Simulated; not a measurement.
Input of a run:

Contents of input.yaml:

```yaml
crystal:
  lattice:
    - [2.83, 0.0, 0.0]
    - [0.0, 2.83, 0.0]
    - [0.0, 0.0, 3.66]
  atoms:
    - { symbol: Pt, position: [0.5, 0.5, 0.5] }
    - { symbol: Mn, position: [0.0, 0.0, 0.0], spin: 4.0 }
kpoints:
  mp_grid: { grid: [9, 9, 7] }
scf:
  occupations: { method: gaussian, width: 0.017 }
hamiltonian:
  xc: pbe
  pseudopotentials: { kind: all_electron, lapw: { basis_error: 0.001 } }
magnetization:
  spin_polarized: true
output:
  forces: true
  stress: true
  eigenvalues: true
```

Potentials or basis: all-electron LAPW, scalar-relativistic.

Command:

```bash
$ dft run input.yaml --threads 2 --pin off --max-ram 6144MiB --backend cpu --events-out ev --progress --plain --runs-dir out
```

**Question.** What does it give for the site moments?

**Answer.** Pt +0.35; Mn +3.78 μB.

**Question.** Estimate the band gap on the k mesh.

**Answer.** None (metal or under the smearing width).

Stress tensor (GPa, compression positive):
```
5.75 0.00 0.00
0.00 5.75 0.00
0.00 0.00 1.53
```

Spin-orbit coupling is left out, which matters for the levels of Pt.

The PBE single point behind this (2 atoms in its input) needed 16 s of wall time on 2 threads of Intel Xeon 6975P-C (Granite Rapids), with a peak memory of 0.65 GiB. The host was shared, and the program was a development build.
